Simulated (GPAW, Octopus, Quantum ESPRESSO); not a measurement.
# One calculation of BaC2, 3 ways

```
CELL_PARAMETERS angstrom
-2.20352 2.20352 3.63449
2.20352 -2.20352 3.63449
2.20352 2.20352 -3.63449
ATOMIC_POSITIONS crystal
Ba 0.00000 0.00000 0.00000
C 0.41299 0.41299 0.00000
C 0.58701 0.58701 0.00000
```

The cell comes from a database or a generator and needn't be the stable form of this composition.

Alike in all runs: task single point; functional PBEsol; k mesh 9 × 9 × 9; occupations fermi-dirac, width 0.05 eV; no spin polarisation; no spin-orbit coupling. Pressure is positive in compression and, in plane waves, holds the error of the finite cutoff.

| program and potentials | plane-wave cutoff (eV) | notes | pressure (GPa) | largest force (eV/Å) |
| --- | --- | --- | --- | --- |
| Quantum ESPRESSO, GBRV 1.5 PBEsol | 612 | - | -1.93 | 0.173 |
| GPAW, PAW data sets generated for this functional | 800 | - | -2.08 | 0.020 |
| Octopus, pseudodojo_pbesol (PseudoDojo 0.4, PBEsol) | - | - | - | 0.087 |

Force on atom 2 (C), eV/Å:

```tsv
program and potentials	x	y	z
Quantum ESPRESSO, GBRV 1.5 PBEsol	0.000	0.000	-0.173
Octopus, pseudodojo_pbesol (PseudoDojo 0.4, PBEsol)	0.000	0.000	-0.087
```

The pressure spans -2.08 (GPAW, PAW data sets generated for this functional) to -1.93 GPa (Quantum ESPRESSO, GBRV 1.5 PBEsol).

The functional is the same throughout but for its coding, so the spread measures potentials, basis and numerics; runs on potential files found faulty are left out.

Wall time of the runs with 3 atoms in the input: PBEsol single point in Quantum ESPRESSO, 44 s on 2 MPI ranks of Intel Xeon Platinum 8259CL (Skylake/Cascade Lake). The hosts were shared with other jobs. Quantum ESPRESSO was version 7.5.
